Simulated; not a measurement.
**TiS2: the band gap up the ladder of functionals**

An exercise on one series of results from a longer session: the logs are not shown, and one member is left open.

Program: an electronic-structure code. PAW datasets, plane waves. The values are computed, spin-unpolarised, and not measurements.

### Starting point

The cell was relaxed beforehand with r2SCAN+rVV10.

It is trigonal, P-3m1 (No. 164); a = 3.411 Å, c = 5.742 Å in the conventional setting, 19.28 Å³ an atom. Ti has 6 S at 2.42 Å; S has 3 Ti at 2.42 Å.

Structure file:

```
Ti S
1.0
     2.94808   -1.70541    0.18486
     2.94808    1.70541    0.18486
    -0.35901    0.00000    5.73033
Ti S
1 2
Direct
  0.00000 0.00000 0.00000
  0.66665 0.66665 0.24478
  0.33335 0.33335 0.75522
```

The first run:

input.yaml reads:

```yaml
crystal:
  lattice:
    - [2.9480773241, -1.7054140906, 0.1848640506]
    - [2.9480773241, 1.7054140906, 0.1848640506]
    - [-0.3590125613, 0.0, 5.7303319763]
  atoms:
    - { symbol: Ti, position: [0.0, 0.0, 0.0] }
    - { symbol: S, position: [0.666652597, 0.666652597, 0.244779394] }
    - { symbol: S, position: [0.333347403, 0.333347403, 0.755220606] }
kpoints:
  mp_grid: { grid: [12, 12, 4] }
  band_path:
    path:
      - [[0.0, 0.0, 0.0], [6.579949983942e-07, 0.5, 2.680671918376e-05], [-0.3333326753381, 0.3333333333333, 3.527731878989e-11], [0.0, 0.0, 0.0], [-1.510958054512e-18, -1.714574485374e-18, 0.4999999992392], [6.579949984026e-07, 0.5, 0.5000268059584], [-0.3333326753381, 0.3333333333333, 0.4999999992745], [-1.510958054512e-18, -1.714574485374e-18, 0.4999999992392]]
      - [[6.579949984026e-07, 0.5, 0.5000268059584], [6.579949983942e-07, 0.5, 2.680671918376e-05]]
      - [[-0.3333326753381, 0.3333333333333, 0.4999999992745], [-0.3333326753381, 0.3333333333333, 3.527731878989e-11]]
    npoints: 10
hamiltonian:
  xc: pbe
scf:
  occupations: { method: fermi_dirac, width: 0.02 }
  n_extra_bands: 4
output:
  forces: true
  stress: true
  eigenvalues: true
```

The run is started by

```sh
$ dft run input.yaml --threads 2 --pin off --max-ram 2211MiB --backend cpu --events-out ev --progress --plain --runs-dir out
```

Among the steps run: PBE bands along the symmetry lines; Single point with r2SCAN; HSE06 at the same geometry; PBE0; Single point with LDA.

One of the session's tables, all rows but one given; the rest of the session is left out.

| level | gap (eV) |
| --- | --- |
| PBE | -0.08 |
| r2SCAN | 0.14 |
| HSE06 | ? |
| LDA | -0.18 |

Estimate the missing values for HSE06.

**Answer.** gap (eV): 0.61. In the column «gap (eV)» it is the highest.

Meshes: PBE 12×12×4, r2SCAN 12×12×4, HSE06 6×6×4, LDA 12×12×4

PBE finds no gap, while r2SCAN, HSE06 open one of up to 0.61 eV: the level of theory decides whether this is called a metal.

Caveats from the session: Warnings in the runs' records: stress exchange threshold loose, stress scf threshold loose, metallic semilocal start.

Wall time of the runs with 3 atoms in the input: LDA single point, 5.5 s; PBE band structure, 6.3 s; r2SCAN single point, 14 s; HSE06 single point, 1.8 min; PBE0 single point, 1.9 min. They ran on 2 threads (processor not recorded). The times give a sense of scale, and aren't a controlled comparison. The program was a development build.
